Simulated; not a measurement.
## TePb: stiffness from a series of strains

```
CELL_PARAMETERS angstrom
0.00000 3.22700 3.22700
3.22700 0.00000 3.22700
3.22700 3.22700 0.00000
ATOMIC_POSITIONS crystal
Te 0.50000 0.50000 0.50000
Pb 0.00000 0.00000 0.00000
```

Atoms are numbered in the order listed.

Conventional cell: a = 6.454 Å, b = 6.454 Å, c = 6.454 Å, α = 90.00°, β = 90.00°, γ = 90.00°. Te (atom 1) has 6 Pb at 3.23 Å as nearest neighbours. Pb (atom 2) has 6 Te at 3.23 Å as nearest neighbours.

The cell is COD entry 9008696, as deposited and not checked against the literature; nothing was relaxed.

Spin–orbit coupling is left out, though it moves levels of the heavy atoms by tenths of an eV or more.

Computed with DFT, PBEsol, all-electron LAPW, scalar-relativistic.

Sampling and basis: a Γ-centred 10×10×10 k mesh, Fermi–Dirac smearing of 0.03 eV, basis error target 0.5 meV/atom, no spin polarisation.

The strain is applied along the Cartesian axes of the cell as listed (the other components stay zero). Fractional coordinates are held (clamped ions).

σ is the change of stress from the unstrained cell, whose pressure is -0.22 GPa (positive in compression); in σ tension is positive, so slopes are stress–strain coefficients at that pressure.

Only quantities that a quadratic follows smoothly over the whole series are listed; rougher ones are left out.

```tsv
εzz	σzz (GPa)	σxx (GPa)
-0.0200	-2.80	-0.08
0.0000	0.00	0.00
0.0100	1.15	0.04
0.0200	2.15	0.09
```

**Question.** Fit the series and read off the stiffness at zero strain.

**Answer.** Least-squares fits y = p0 + p1 x + p2 x² to the rows give σzz (GPa): p1 = 124, p2 = -810; σxx (GPa): p1 = 4.22, p2 = 16. So C11 = 124 GPa and C12 = 4 GPa, which gives B = (C11 + 2 C12)/3 = 44 GPa.

**Question.** One run, at εzz = -0.0100, is withheld. Predict its row.

**Answer.** The fits give -1.32, -0.04; the run gave -1.31, -0.04.

Time and hardware: 5 timed runs behind this (inputs of 2 atoms) took 18 to 25 s of wall time each (median 19 s), on one thread of Intel Xeon 6975P-C (Granite Rapids) or Intel Xeon Platinum 8375C (Ice Lake). Launch command: `dft run input.yaml --threads 1 --pin off --max-ram 3072MiB --backend cpu --events-out ev --progress --plain --runs-dir out`. The hosts were shared with other jobs. The program was a development build.
